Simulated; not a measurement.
# MoPt (P-6m2): notebook

One crystal, MoPt, is run at these levels: LDA, PBE, PBEsol, RPBE; tasks: relaxation of cell and atoms.

Program: an electronic-structure code. These are calculated values, not measurements. Logs are shortened: lines on timing, memory, paths and dates and some standing lists are left out, and cuts for length are marked.

### Step 1. Starting point

It takes space group P-6m2 (No. 187, hexagonal). The conventional cell has a = 2.821 Å, b = 2.821 Å, c = 4.527 Å, α = 90.00°, β = 90.00°, γ = 120.00°. Pt (site symmetry -6m2) has 6 Mo at 2.79 Å and 6 Pt at 2.82 Å as nearest neighbours. Mo (site symmetry -6m2) has 6 Pt at 2.79 Å and 6 Mo at 2.82 Å as nearest neighbours.

The cell comes from a database or a generator and needn't be the stable form of this composition.

### Step 2. Relaxation of cell and atoms, LDA

input.yaml reads:

```yaml
crystal:
  lattice:
    - [2.8214747274, 0.0, 0.0]
    - [-1.4107373637, 2.44346879, 0.0]
    - [0.0, 0.0, 4.527088]
  atoms:
    - { symbol: Pt, position: [0.3333333333, 0.6666666667, 0.5] }
    - { symbol: Mo, position: [0.6666666667, 0.3333333333, 0.0] }
hamiltonian:
  xc: lda
  pseudopotentials: { kind: paw }
kpoints:
  mp_grid: { grid: [11, 11, 6] }
scf:
  occupations: { method: fermi_dirac, width: 0.05 }
output:
  forces: true
  stress: true
  eigenvalues: true
relax:
  f_tol: 0.01
  max_steps: 40
  cell: { stress_tol: 0.05 }
```

Potentials or basis: built-in PAW.

Launch:

```sh
dft run input.yaml --threads 2 --pin off --max-ram 5632MiB --backend cpu --events-out ev --progress --plain --runs-dir out
```

Standard output:

```text
Warning: RAYON_NUM_THREADS=2 ignored (pool sized by the plan → 2); use --threads N
Engine: dft, aarch64-unknown-linux-gnu
Pseudopotentials: kind: paw
Pseudopotential: Pt, paw, valence charge 18, recommended cutoff 420 eV (normal), Pt.paw
Pseudopotential: Mo, paw, valence charge 14, recommended cutoff 420 eV (normal), Mo.paw
Functional definition: SPW92
  exchange = slater_x
  correlation = pw_c
Crystal: 2 atoms, lattice volume = 31.211 Å³
Basis set: ecut = 420 eV, 615 PW (Γ)
Bands: 20, of which v1, the nominal top of the filled ones, is band 16 counted from 1 (15 counted from 0)
Symmetry: 12 space group operations
Space group: P-6m2 (ITA 187), of the structure as read, at distance tolerance 3.1e-5 Å
k-points: 64 of 726 (time reversal used)
Non-local potential: Pt, projectors of the file, l = 0: 3, l = 1: 2, l = 2: 2, l = 3: 1
Non-local potential: Mo, projectors of the file, l = 0: 3, l = 1: 2, l = 2: 2, l = 3: 1
PAW form: soft (Blöchl's): semilocal exchange-correlation on the pseudo side does not see the compensation charge
PAW frozen core: Pt, regenerated for the run's functional, and the local potential with it (the file was generated under x = pbe(κ = 0.804, μ = 0.2195149727645171), c = pbe(β = 0.06672455060314922))
PAW frozen core: Mo, regenerated for the run's functional, and the local potential with it (the file was generated under x = pbe(κ = 0.804, μ = 0.2195149727645171), c = pbe(β = 0.06672455060314922))
PAW one-centre angular grid: Pt, 590 points (default); XC on 64 Gauss nodes
PAW one-centre angular grid: Mo, 590 points (default); XC on 64 Gauss nodes
Initial density: superposition of atomic densities (neutral atoms: chi_scale 0, normalization atom), corrected by the library's trained network
Initial wavefunctions: pseudopotential atomic-orbital guess
Functional: x = slater, c = lda
SCF iter   1: F=—  HF=-17088.166738 eV  |F-HF|=—  |Δ(HF+E_count)|=         —  Δρ=1.18e-2  dr2=3.12e-2  ethr=1.77e-3  ⟨swp⟩=5.0  Hψ=5216  notcnv=0
preconditioner: auto → none  [metal: Δε(μ)=0.067 eV  Ē_g=6.172 eV  σ=0.050 eV  W_gap=0.32  n_scr=8 (ndim 8)  ℏωp=26.6 eV  f_vac=0.000  D(μ)=1.15/eV (n_scr^D=8)  sad-step TF]
SCF iter   2: F=—  HF=-17088.165872 eV  |F-HF|=—  |Δ(HF+E_count)|=   8.66e-4  Δρ=7.32e-3  dr2=2.28e-2  ethr=9.74e-5  ⟨swp⟩=1.1  Hψ=1797  notcnv=0
SCF iter   3: F=—  HF=-17088.162841 eV  |F-HF|=—  |Δ(HF+E_count)|=   3.03e-3  Δρ=7.82e-4  dr2=1.62e-4  ethr=7.14e-5  ⟨swp⟩=1.3  Hψ=1306  notcnv=0
SCF iter   4: F=—  HF=-17088.162831 eV  |F-HF|=—  |Δ(HF+E_count)|=   1.00e-5  Δρ=2.56e-4  dr2=2.83e-5  ethr=5.06e-7  ⟨swp⟩=2.9  Hψ=2392  notcnv=0
SCF iter   5: F=—  HF=-17088.162830 eV  |F-HF|=—  |Δ(HF+E_count)|=   1.39e-6  Δρ=4.67e-5  dr2=3.19e-7  ethr=8.84e-8  ⟨swp⟩=2.1  Hψ=1853  notcnv=0
SCF iter   6: F=-17088.162830 eV  HF=-17088.162830 eV  |F-HF|=2.84e-10  |Δ(HF+E_count)|=   3.23e-8  Δρ=5.56e-6  dr2=3.62e-9  ethr=3.13e-10  ⟨swp⟩=5.0  Hψ=5236  notcnv=0
[... 66 lines left out ...]
iter 5 did not close the SCF: its close was put off for the readings that it lacked (scf_convergence_deferred on its scf_iter line)
SCF iter   5: F=-17088.254965 eV  HF=-17088.254965 eV  |F-HF|=3.64e-12  |Δ(HF+E_count)|=  2.18e-11  Δρ=1.99e-7  dr2=3.48e-12  ethr=1.00e-12  ⟨swp⟩=1.0  Hψ=1280  notcnv=0
SCF iter   6: F=-17088.254965 eV  HF=-17088.254965 eV  |F-HF|=3.64e-12  |Δ(HF+E_count)|=  3.64e-12  Δρ=1.60e-8  dr2=4.25e-14  ethr=1.00e-12  ⟨swp⟩=3.9  Hψ=5127  notcnv=0
SCF 6 converged in 6 iterations: F = -17088.254965 eV  dr2 = 4.25e-14
relax step   6: F+E_penalty+E_count = -17088.25496496 eV  Δ(F+E_penalty+E_count) = +3.493e-4 eV  max|allowed force component| = 3.701e-17 eV/Å  Δτ_max = 0.0000 Å  P = +0.007 GPa  Ω = 29.440 Å³  stress off target by 1.24e-2 GPa  SCF on the basis re-selected at this cell (its energy is not comparable with the rows above)  (6 SCF iters)
basis re-selected at this cell: Δ(F+E_penalty+E_count) = +3.493e-4 eV, ΔP = +0.003 GPa vs the last step (what re-selecting the basis moved, of the pressure what is left beyond the Pulay correction that the steps carried, after the strain that the cell walked since its last selection, with what the two solves' SCF thresholds leave and, on support functions, any second-order correction that the steps lacked; it is no measure of the basis error at this ecutwfc). The dense FFT grid was sized anew with the basis: this SCF ran on 20×20×30 points, the steps before it on 20×20×32, so part of this shift can come from that change (see relax.cell in the input reference). This SCF's stress stands 1.24e-2 GPa from its target on what of the cell is left free (relax.cell.stress_tol is 5.00e-2 GPa) and its largest allowed force component is 3.70e-17 eV/Å (relax.f_tol is 1.00e-2 eV/Å): within both
SCF converged after 6 iterations
Free energy (F): -17088.254965 eV
Harris-Foulkes:  -17088.254965 eV  (|F-HF|=3.64e-12)
Internal energy: -17088.244969 eV  (E = F + TS)
E sigma→0 (E₀):  -17088.249967 eV
Entropy (-TS):   -0.009996 eV (-4.998 meV/atom)
Fermi energy:    23.282493 eV
--- Per-component energies (eV) ---
  E_band       = -167.851521
  E_kinetic    = 1082.960661
  E_local      = -2258.728025  (includes V_loc(G=0)·N_el)
  E_nonlocal   = 353.422632
  E_hartree    = 815.368852
  E_xc         = -444.694110
  E_vxc        = -533.851021  (∫ρ·V_xc dr)
  E_paw        = -12266.920072  (= ΣΔE_a)
  E_vpaw       = -442.393660  (= ΣTr[D̂ρ^β])
  E_aug_tail   = 0.000195  (compensation charges beyond the density's cutoff)
  E_ewald      = -4370.591789
  E_core_change = 0.936686  (= ΣΔE_core)
  E_smearing   = -0.009996  (= −TS)
  E_closure    = 0.000000  (closes the sum)
  Σ components = -17088.254965   (vs F -17088.254965, Δ=0.00e0)
--- Forces (eV/Å), atoms counted from 1 ---
  atom   1  Pt    -0.00000000     0.00000000     0.00000000
  atom   2  Mo    -0.00000000    -0.00000000     0.00000000
  max |Σ_I F_I| component: 3.70e-17 eV/Å
--- Stress (GPa, compression-positive) ---
        0.004548      -0.000000       0.000000
       -0.000000       0.004548       0.000000
        0.000000       0.000000       0.012393
  P = ⅓ Tr σ = 0.0072 GPa (0.072 kbar)
--- Band table (eV; the first three rows and the last of 64) ---
  k-point 0: bands = ["-76.0039", "-37.7298", "-30.2698", "-29.8734", "-29.8734", "-11.9750", "-11.1392", "-11.1392", "13.4922", "16.5082", "19.1920", "19.1920", "20.5699", "20.7754", "20.7754", "22.4855", "22.4855", "23.5365", "25.5295", "25.5295"]
  k-point 1: bands = ["-76.0039", "-37.7309", "-30.2667", "-29.8734", "-29.8734", "-11.9863", "-11.1394", "-11.1394", "13.7412", "16.6377", "19.1470", "19.1470", "20.3505", "20.7010", "20.7010", "22.6690", "22.6690", "22.6884", "25.5435", "25.5435"]
  k-point 2: bands = ["-76.0039", "-37.7330", "-30.2603", "-29.8734", "-29.8734", "-12.0090", "-11.1397", "-11.1397", "14.3171", "17.0369", "19.0745", "19.0745", "19.6028", "20.5374", "20.5374", "21.3949", "23.0897", "23.0897", "25.5058", "25.5058"]
  k-point 63: bands = ["-75.9780", "-37.5076", "-30.2115", "-30.1742", "-30.1012", "-12.1217", "-11.8832", "-11.7701", "17.4972", "17.6094", "18.2040", "18.4987", "19.1930", "21.2895", "22.0334", "22.8824", "23.5826", "25.6680", "29.2970", "31.1584"]
--- Relaxed structure (5 steps of the walk, 4 accepted, 1 SCFs on fresh bases) ---
  F+E_penalty+E_count = -17088.25496496 eV   max|allowed force component| = 3.701e-17 eV/Å   (the final SCF, on the basis selected at the relaxed cell)
  cell:  # Å, volume = 29.4399 Å³
    - [2.7619209910086058, 0.0, 0.0]
    - [-1.3809604955043029, 2.3918937414589445, 0.0]
    - [0.0, 0.0, 4.456392145712709]
  atoms:
    - { symbol: Pt, position: [0.3333333333333333, 0.6666666666666666, 0.5] }
    - { symbol: Mo, position: [0.6666666666666667, 0.3333333333333332, 0.0] }
```

It took 9.8 s on 2 threads of Arm Neoverse V2, shared host; peak memory 0.34 GiB.

Results:

| Quantity | Value |
| --- | --- |
| Free energy | -17088.2550 eV |
| Relaxed volume | 14.72 Å³/atom |
| Relaxed cell | a = 2.762 Å, b = 2.762 Å, c = 4.456 Å, α = 90.00°, β = 90.00°, γ = 120.00° |
| Space group after relaxing (to 0.05 Å) | P-6m2 (No. 187) |
| Energy gained by relaxing | 46.1 meV/atom |
| Ionic steps | 5 |
| Pressure after relaxing | 0.0 GPa |
| Band gap on the k mesh | none (metal or under the smearing width) |

The path:
| step | energy change (eV) | largest force (eV/Å) | volume (Å³) |
| --- | --- | --- | --- |
| 1 | 0.0000 | 0.0000 | 31.21 |
| 2 | -0.0900 | 0.0000 | 29.71 |
| 3 | -0.0925 | 0.0000 | 29.41 |
| 4 | -0.0925 | 0.0000 | 29.44 |
| 5 | -0.0921 | 0.0000 | 29.44 |

Final structure:
```
Pt Mo
1.0
     2.76192    0.00000    0.00000
    -1.38096    2.39189    0.00000
     0.00000    0.00000    4.45639
Pt Mo
1 1
Direct
  0.33333 0.66667 0.50000
  0.66667 0.33333 0.00000
```

Caveat: the plane-wave basis is chosen anew once the cell has moved, so the energies of steps on either side of that aren't comparable; the PAW data sets come from PBE, with cores solved anew for the run's functional, which leaves a small shift of forces and pressure. The run has no spin-orbit coupling, so splittings on Pt are missing.

### Step 3. Relaxation of cell and atoms, PBE

Edit input.yaml of step 2 so:

```diff
@@ -9,3 +9,3 @@
 hamiltonian:
-  xc: lda
+  xc: pbe
   pseudopotentials: { kind: paw }
```

Potentials or basis: built-in PAW.

Launch:

```sh
dft run input.yaml --threads 2 --pin off --max-ram 5632MiB --backend cpu --events-out ev --progress --plain --runs-dir out
```

Wall time 8.6 s (2 threads of Arm Neoverse V2, shared host); peak memory 0.35 GiB.

Results (log left out):

```
Free energy                            : -17479.3765 eV
Relaxed volume                         : 15.49 Å³/atom
Relaxed cell                           : a = 2.810 Å, b = 2.810 Å, c = 4.529 Å, α = 90.00°, β = 90.00°, γ = 120.00°
Space group after relaxing (to 0.05 Å) : P-6m2 (No. 187)
Energy gained by relaxing              : 0.8 meV/atom
Ionic steps                            : 4
Pressure after relaxing                : 0.0 GPa
Band gap on the k mesh                 : none (metal or under the smearing width)
```

The path:
| step | energy change (eV) | largest force (eV/Å) | volume (Å³) |
| --- | --- | --- | --- |
| 1 | 0.0000 | 0.0000 | 31.21 |
| 2 | -0.0018 | 0.0000 | 30.99 |
| 3 | -0.0018 | 0.0000 | 30.98 |
| 4 | -0.0017 | 0.0000 | 30.98 |

Final structure:
```
CELL_PARAMETERS angstrom
2.81045 0.00000 0.00000
-1.40523 2.43392 0.00000
0.00000 0.00000 4.52900
ATOMIC_POSITIONS crystal
Pt 0.33333 0.66667 0.50000
Mo 0.66667 0.33333 0.00000
```

Levels at points of the mesh, in eV from the Fermi level:
```csv
k point,band 14,band 15,band 16,band 17,band 18,band 19
"(0.00, 0.00, 0.00)",-2.36,-2.36,-0.71,-0.71,0.25,2.11
"(0.00, 0.00, -0.50)",-2.65,-2.65,-2.12,0.05,0.05,2.03
```

Caveat: the plane-wave basis is chosen anew once the cell has moved, so the energies of steps on either side of that aren't comparable.

### Step 4. Relaxation of cell and atoms, PBEsol

Edit input.yaml of step 3 so:

```diff
@@ -9,3 +9,3 @@
 hamiltonian:
-  xc: pbe
+  xc: pbesol
   pseudopotentials: { kind: paw }
```

Launch:

```sh
dft run input.yaml --threads 2 --pin off --max-ram 5632MiB --backend cpu --events-out ev --progress --plain --runs-dir out
```

Wall time 12 s (2 threads of Arm Neoverse V2, shared host); peak memory 0.35 GiB.

The run converged. Its results:

```
Free energy                            : -17281.6702 eV
Relaxed volume                         : 14.98 Å³/atom
Relaxed cell                           : a = 2.778 Å, b = 2.778 Å, c = 4.481 Å, α = 90.00°, β = 90.00°, γ = 120.00°
Space group after relaxing (to 0.05 Å) : P-6m2 (No. 187)
Energy gained by relaxing              : 22.3 meV/atom
Ionic steps                            : 5
Pressure after relaxing                : 0.0 GPa
Band gap on the k mesh                 : none (metal or under the smearing width)
```

Step by step:
| step | energy change (eV) | largest force (eV/Å) | volume (Å³) |
| --- | --- | --- | --- |
| 1 | 0.0000 | 0.0000 | 31.21 |
| 2 | -0.0435 | 0.0000 | 30.16 |
| 3 | -0.0449 | 0.0000 | 29.96 |
| 4 | -0.0449 | 0.0000 | 29.96 |
| 5 | -0.0445 | 0.0000 | 29.96 |

Final structure:
```yaml
crystal:
  lattice:
    - [2.77836, 0.00000, 0.00000]
    - [-1.38918, 2.40613, 0.00000]
    - [0.00000, 0.00000, 4.48119]
  atoms:
    - { symbol: Pt, position: [0.33333, 0.66667, 0.50000] }
    - { symbol: Mo, position: [0.66667, 0.33333, 0.00000] }
```

Levels at points of the mesh, in eV from the Fermi level:
| k point | band 13 | band 14 | band 15 | band 16 | band 17 | band 18 | band 19 | band 20 |
| --- | --- | --- | --- | --- | --- | --- | --- | --- |
| (0.00, 0.00, 0.00) | -2.64 | -2.45 | -2.45 | -0.76 | -0.76 | 0.20 | 2.21 | 2.21 |
| (0.00, 0.00, -0.50) | -4.12 | -2.76 | -2.76 | -2.27 | 0.06 | 0.06 | 2.13 | 2.13 |

Caveat: the plane-wave basis is chosen anew once the cell has moved, so the energies of steps on either side of that aren't comparable; the PAW data sets come from PBE, with cores solved anew for the run's functional, which leaves a small shift of forces and pressure. The run has no spin-orbit coupling, so splittings on Pt are missing.

(Continued in part 2 of 2.)
